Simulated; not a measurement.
# A film clamped to a substrate in Li$_{2}$Se

The calculation used DFT PBE, scalar-relativistic, plane waves, PAW. Settings: plane waves to 420 eV, k-mesh 8×8×8 (Γ-centred), Gaussian smearing 0.05 eV. No spin polarisation. Energies are free energies at this smearing, counted from the undisturbed cell; pressure is positive in compression.

The starting cell (as given, not relaxed at this level; it stands at 0.0 GPa):

```
Li Se
1.0
     0.00000    3.00250    3.00250
     3.00250    0.00000    3.00250
     3.00250    3.00250    0.00000
Li Se
2 1
Direct
  0.25000 0.25000 0.25000
  0.75000 0.75000 0.75000
  0.00000 0.00000 0.00000
```

The cell (3 atoms, V0 = 54.14 Å³) is strained by p along both x and y and by q along z, fractional coordinates fixed. τp = (1/V0) ∂E/∂p = (σxx + σyy)(1 + p)(1 + q) and τq = (1/V0) ∂E/∂q = σzz(1 + p)², with tension positive.

| p | q | ΔE (meV/atom) | τp (GPa) | τq (GPa) |
| --- | --- | --- | --- | --- |
| 0.000 | 0.000 | 0.00 | -0.05 | -0.02 |
| -0.025 | 0.000 | 6.34 | -4.57 | -0.98 |
| 0.025 | 0.000 | 5.51 | 3.86 | 0.76 |
| 0.000 | -0.025 | 2.47 | -0.98 | -1.75 |
| 0.000 | 0.025 | 2.23 | 0.76 | 1.59 |

Problem. Get the second derivatives of the energy density.

Solution. Central differences give A = ∂τp/∂p = 169 GPa (C11 + C22 + 2 C12), C = ∂τq/∂q = 67 GPa (C33) and the cross term B = ∂τq/∂p = 35 GPa (C13 + C23); ∂τp/∂q = 35 GPa must equal B, and any difference shows higher-order terms. The ions are clamped. In a cubic crystal C11 = C = 67, C12 = B/2 = 17.4 GPa and A should be 2(C11 + C12) = 168 GPa; the bulk modulus is (C11 + 2 C12)/3 = 34 GPa.

Problem. A film of this crystal grows with z along the normal on a substrate that imposes p. How does its thickness respond, and what does the misfit cost?

Solution. Count p and q from the stress-free cell. A free surface needs τq = 0, so q = −(B/C) p = -0.52 p. The energy density left is (A − B²/C) p²/2 = M p², with the biaxial modulus M = 75 GPa; a misfit of 1 % costs 0.85 meV/atom, against 0.95 meV/atom if the thickness were held.

At p = -0.050 the energies along q are 50.0 (q = -0.050), 35.2 (q = -0.025), 26.4 (q = 0.000), 23.1 (q = 0.025), 24.9 (q = 0.050) meV/atom.

Problem. Does the linear rule hold at this misfit?

Solution. A parabola through the lowest point and its neighbours has its minimum at q = 0.029, 23.0 meV/atom. With the stress left in the starting cell, τp0 and τq0, linear elasticity gives q = −(τq0 + Bp)/C = 0.026 and E = V0(τp0 p + τq0 q + Ap²/2 + Bpq + Cq²/2)/N = 21.4 meV/atom. The two agree within a tenth in energy.

Time and hardware: 25 of the runs behind this (PBE single point; inputs of 3 atoms) took 0.96 to 2.8 s of wall time each (median 1.6 s), on one thread of Arm Neoverse V1 or Intel Xeon 6975P-C (Granite Rapids). Launch command: `dft run input.yaml --threads 1 --pin off --max-ram 2560MiB --backend cpu --events-out ev --progress --plain --runs-dir out`. The hosts were shared, and the program was a development build.
